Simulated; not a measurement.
# What moves the field gradients of SO₂?

Cell of run 1: a computed structure from the Materials Project (it need not be an observed phase).

Space group Aea2 (No. 41); a = 5.9035, b = 5.7980, c = 6.1014 Å.

| site | Wyckoff | site symmetry | x | y | z |
| --- | --- | --- | --- | --- | --- |
| S | 4a | ..2 | 0.5000 | 0.0000 | 0.4961 |
| O | 8b | 1 | 0.3580 | 0.1536 | 0.6199 |

One atom of each set is listed; the run and its k-mesh use a cell of 6 atoms with edges of 5.90, 4.21, 4.21 Å.

Relaxed positions (PBE, cell held):

S (0.5000, 0.0000, 0.4948)
O (0.3582, 0.1573, 0.6206)

All runs are DFT with the program (plane waves and PAW, scalar-relativistic unless spin–orbit coupling is named, Γ-centred meshes, Fermi–Dirac smearing where given) in this cell.

Run 1: PBE, atoms as given; 420 eV, 6×8×8 k-points, smearing 0.01 eV.
Run 2: r2SCAN, atoms as given; 500 eV, 6×8×8 k-points, smearing 0.01 eV.
Run 3: PBE, atoms relaxed; 420 eV, 6×8×8 k-points, smearing 0.01 eV.
Run 4: r2SCAN, at the relaxed atoms; 500 eV, 6×8×8 k-points, smearing 0.01 eV.
Run 5: r2SCAN, atoms relaxed; 500 eV, 6×8×8 k-points, smearing 0.01 eV.

| run | S V_zz (η) | O V_zz (η) |
| --- | --- | --- |
| 1 | -16.17 (0.69) | -10.37 (0.12) |
| 2 | ? | ? |
| 3 | -15.85 (0.62) | -10.76 (0.04) |
| 4 | -16.44 (0.62) | -11.34 (0.04) |
| 5 | -16.67 (0.67) | -11.03 (0.10) |

V_zz in 10²¹ V/m².

Task: Estimate the row of run 2.

Result: S: -16.73 (0.69); O: -10.91 (0.13). It lies nearest to run 5, from whose tensors on these sites it differs by 0.22 at most (largest principal value of the difference, on S). Taken one at a time, the positions of the atoms (as given or relaxed) move the tensors on these sites by up to 0.85 (largest principal value of the change, on S), the functional (r2SCAN with its higher cutoff) by 0.59 (S).

In runs 1, 2, 4 the atoms aren't at the calculated equilibrium (largest force 1.1, 0.33, 0.82 eV/Å). The cell isn't the equilibrium one in run 1 (calculated pressure 5 GPa), and the entry's cell may itself be off.

Run times: 5 timed runs behind this (inputs of 6 atoms) needed 29 s to 3.1 min of wall time each (median 69 s), on one thread of Arm Neoverse V1. Launch command: `dft run input.yaml --threads 1 --pin off --max-ram 3072MiB --backend cpu --events-out ev --progress --plain --runs-dir out`. The hosts were shared, so the times are rough. The program was a development build.
